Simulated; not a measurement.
## NbRu: a vibration from a frozen displacement

Computed with DFT PBEsol, scalar-relativistic, plane waves, PAW. Settings: plane waves to 420 eV, k-mesh 16×16×14 (Γ-centred), Gaussian smearing 0.15 eV. No spin polarisation. Energies are free energies at this smearing, counted from the undisturbed cell; pressure is positive in compression.

Reference structure (as given, not relaxed at this level; it stands at 4.6 GPa, and it needn't be the usual structure):

```
CELL_PARAMETERS angstrom
3.00000 0.00000 0.00000
0.00000 3.00000 0.00000
0.00000 0.00000 3.38000
ATOMIC_POSITIONS crystal
Nb 0.00000 0.00000 0.00000
Ru 0.50000 0.50000 0.50000
```

Every Ru atom is moved by x along the Cartesian unit vector (1.000, 0.000, 0.000); the cell and all other atoms stay fixed. The cell's volume is 30.42 Å³; the moved atoms weigh 101.070 u together and the others 92.906 u. Some rows repeat others by symmetry and weren't run.

| x (Å) | ΔE (meV/cell) | total force on the moved atoms along the move (eV/Å) | pressure (GPa) |
| --- | --- | --- | --- |
| -0.5000 | 579.07 | 2.4506 | 19.9959 |
| -0.4375 | 440.32 | 2.0037 | 16.6537 |
| -0.3750 | 326.49 | 1.6665 | 13.6400 |
| -0.3125 | 229.69 | 1.4300 | 10.9588 |
| -0.2500 | 148.86 | 1.1558 | 8.7266 |
| -0.1875 | 85.02 | 0.8843 | 6.9748 |
| -0.1250 | 38.47 | 0.6049 | 5.6912 |
| -0.0625 | 9.74 | 0.3106 | 4.8833 |
| 0.0000 | 0.00 | 0.0000 | 4.6080 |
| 0.0625 | 9.74 | -0.3106 | 4.8833 |
| 0.1250 | 38.47 | -0.6049 | 5.6912 |
| 0.1875 | 85.02 | -0.8843 | 6.9748 |
| 0.2500 | 148.86 | -1.1558 | 8.7266 |
| 0.3125 | 229.69 | -1.4300 | 10.9588 |
| 0.3750 | 326.49 | -1.6665 | 13.6400 |
| 0.4375 | 440.32 | -2.0037 | 16.6537 |
| 0.5000 | 579.07 | -2.4506 | 19.9959 |

Problem. What frequency belongs to this motion?

Solution. The force constant is k = −dF/dx = 4.970 eV/Å², from the parabola through x = -0.0625, 0 and 0.0625. In every cell the moved atoms swing against the rest, so the mass is μ = m₁m₂/(m₁ + m₂) = 48.408 u, and ν̃ = 521.5 cm⁻¹ × √(|k|/μ) = 167 cm⁻¹, at this cell's pressure of 4.6 GPa. To first order in x, and within 1 %, the force on every atom lies along the move and, within each of the two groups, in proportion to the atom's mass, so this is itself a mode at the zone centre of this cell.

Problem. How far does the harmonic law reach?

Solution. At x = -0.500 Å, kx²/2 = 621.20 meV against the computed 579.07 meV (-6.8 %): the well is still close to harmonic there.

Problem. The pressure changes with x². What does that say about the frequency under compression?

Solution. With E = k(V)x²/2, k ∝ V^(−2γ) and x scaling with the cell as V^(1/3), P − P0 = −∂E/∂V = (2γ − 2/3) ΔE/V. At x = 0.1250 Å, V(P − P0) = 30.42 × 1.08322 / 160.2 eV = 205.67 meV and ΔE = 38.47 meV, so γ = 1/3 + V(P − P0)/(2ΔE) = 3.01. This is the Grüneisen parameter of the motion under uniform scaling of the cell: shrinking the cell evenly by 1 % in volume raises the frequency by about 3.01 %.

In a metal these slopes depend on the k mesh and the smearing.

Timing: 9 of the runs behind this (PBEsol single point; inputs of 2 atoms) needed 11 to 34 s of wall time each (median 24 s), on one thread of Arm Neoverse V2. Launch command: `dft run input.yaml --threads 1 --pin off --max-ram 2560MiB --backend cpu --events-out ev --progress --plain --runs-dir out`. The hosts were shared, so the times are rough. The program was a development build.
